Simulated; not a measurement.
Input and command of a calculation (plane waves; scalar-relativistic PAW potentials unless the input names others):

```yaml
crystal:
  lattice:
    - [4.1565024032, 0.0, 0.0]
    - [0.0, 4.1565024032, 0.0]
    - [0.0, 0.0, 32.4479241028]
  atoms:
    - { symbol: P, position: [-0.0026640662, 0.5221456314, 0.2330695418] }
    - { symbol: In, position: [0.4973169106, 0.5261922126, 0.2767043952] }
    - { symbol: P, position: [0.4973744853, 0.0264875449, 0.3242185115] }
    - { symbol: In, position: [-0.0026310427, 0.0312839098, 0.3677815753] }
    - { symbol: P, position: [-0.0027089013, 0.5323277065, 0.4151278311] }
    - { symbol: In, position: [0.4972733555, 0.5232261737, 0.4600996468] }
basis:
  ecutwfc: 420
kpoints:
  mp_grid: { grid: [8, 8, 1], kspacing: 0.3 }
hamiltonian:
  xc: pbesol
scf:
  occupations: { method: gaussian, width: 0.1 }
  max_iter: 80
output:
  forces: true
  eigenvalues: true
  stress: true
efield:
  axis: 3
  dipole_correction: true
  ramp_width: 0.04
```

```bash
dft run input.yaml --threads 4 --pin off --max-ram 10240MiB --backend cpu --events-out ev --progress --plain --runs-dir out
```

Task: Will this input run?

Result: The program refuses it, because of a mesh typed together with a spacing (kpoints.mp_grid.kspacing: not typed → 0.3). Without that key it is accepted.

Abridged log:
```
Error: invalid value for `kpoints.mp_grid.kspacing`: mutually exclusive with `grid` — set one or the other
```